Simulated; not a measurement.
A relaxation computed with an electronic-structure code, from input to last step.

```yaml
crystal:
  lattice:
    - [4.2066934546, 0.0, 0.0]
    - [-2.1033467273, 3.6431033976, 0.0]
    - [0.0, 0.0, 5.8964143922]
  atoms:
    - { symbol: Bi, position: [0.3333333343, 0.6666666657, 0.25] }
    - { symbol: Bi, position: [0.6666666657, 0.3333333343, 0.75] }
    - { symbol: Pd, position: [0.0, 0.0, 0.0] }
    - { symbol: Pd, position: [0.0, 0.0, 0.5] }
basis:
  ecutwfc: 420
kpoints:
  mp_grid: { grid: [12, 12, 10] }
hamiltonian:
  xc: pbesol
scf:
  occupations: { method: gaussian, width: 0.1 }
output:
  forces: true
  stress: true
  eigenvalues: true
relax:
  adjacent_minimum: "off"
  f_tol: 0.008
  max_steps: 40
  cell: { stress_tol: 0.015, fix: [c, angles] }
```

```bash
dft run input.yaml --threads 1 --pin off --max-ram 2560MiB --backend cpu --events-out ev --progress --plain --runs-dir out
```

Computed with DFT PBEsol, scalar-relativistic, plane waves, PAW.

Of 5 frames 4 are shown, positions in Å and forces in eV/Å; the SCF threshold varies from step to step. Steps run on the plane waves of an earlier cell, with a Pulay correction in the pressure. The basis is chosen afresh for the last frame, the zero of the energies, and at times for earlier ones too; energy and pressure can step there, also at an unchanged geometry. Where two frames share a geometry here, they differ by under 2 meV/atom and 0.3 GPa. The mark taken_back stands on steps that the optimiser undid.

```xyz
4
Lattice="4.2067 0.0000 0.0000 -2.1033 3.6431 0.0000 0.0000 0.0000 5.8964" Properties=species:S:1:pos:R:3:forces:R:3 pbc="T T T" step=1 free_energy_over_end_meV_per_atom=0.96 pressure_GPa=-2.11
Bi    0.0000    2.4287    1.4741    0.0000    0.0000    0.0000
Bi    2.1033    1.2144    4.4223    0.0000    0.0000    0.0000
Pd    0.0000    0.0000    0.0000    0.0000    0.0000    0.0000
Pd    0.0000    0.0000    2.9482    0.0000    0.0000    0.0000
4
Lattice="4.1523 0.0000 0.0000 -2.0762 3.5960 0.0000 0.0000 0.0000 5.8964" Properties=species:S:1:pos:R:3:forces:R:3 pbc="T T T" step=2 free_energy_over_end_meV_per_atom=1.59 pressure_GPa=0.54 taken_back
Bi    0.0000    2.3973    1.4741    0.0000    0.0000    0.0000
Bi    2.0762    1.1987    4.4223    0.0000    0.0000    0.0000
Pd    0.0000    0.0000    0.0000    0.0000    0.0000    0.0000
Pd    0.0000    0.0000    2.9482    0.0000    0.0000    0.0000
4
Lattice="4.1840 0.0000 0.0000 -2.0920 3.6234 0.0000 0.0000 0.0000 5.8964" Properties=species:S:1:pos:R:3:forces:R:3 pbc="T T T" step=3 free_energy_over_end_meV_per_atom=-0.06 pressure_GPa=-1.05
Bi    0.0000    2.4156    1.4741    0.0000    0.0000    0.0000
Bi    2.0920    1.2078    4.4223    0.0000    0.0000    0.0000
Pd    0.0000    0.0000    0.0000    0.0000    0.0000    0.0000
Pd    0.0000    0.0000    2.9482    0.0000    0.0000    0.0000
4
Lattice="4.1832 0.0000 0.0000 -2.0916 3.6228 0.0000 0.0000 0.0000 5.8964" Properties=species:S:1:pos:R:3:forces:R:3 pbc="T T T" step=5 free_energy_over_end_meV_per_atom=0.00 pressure_GPa=-1.01
Bi    0.0000    2.4152    1.4741    0.0000    0.0000    0.0000
Bi    2.0916    1.2076    4.4223    0.0000    0.0000    0.0000
Pd    0.0000    0.0000    0.0000    0.0000    0.0000    0.0000
Pd    0.0000    0.0000    2.9482    0.0000    0.0000    0.0000
```

The run took 3.3 min on 1 thread of Intel(R) Xeon(R) Platinum 8259CL CPU @ 2.50GHz (Skylake/Cascade Lake) (shared host), peak memory 0.91 GiB.

Spin–orbit coupling is left out, which can shift energies with elements as heavy as these.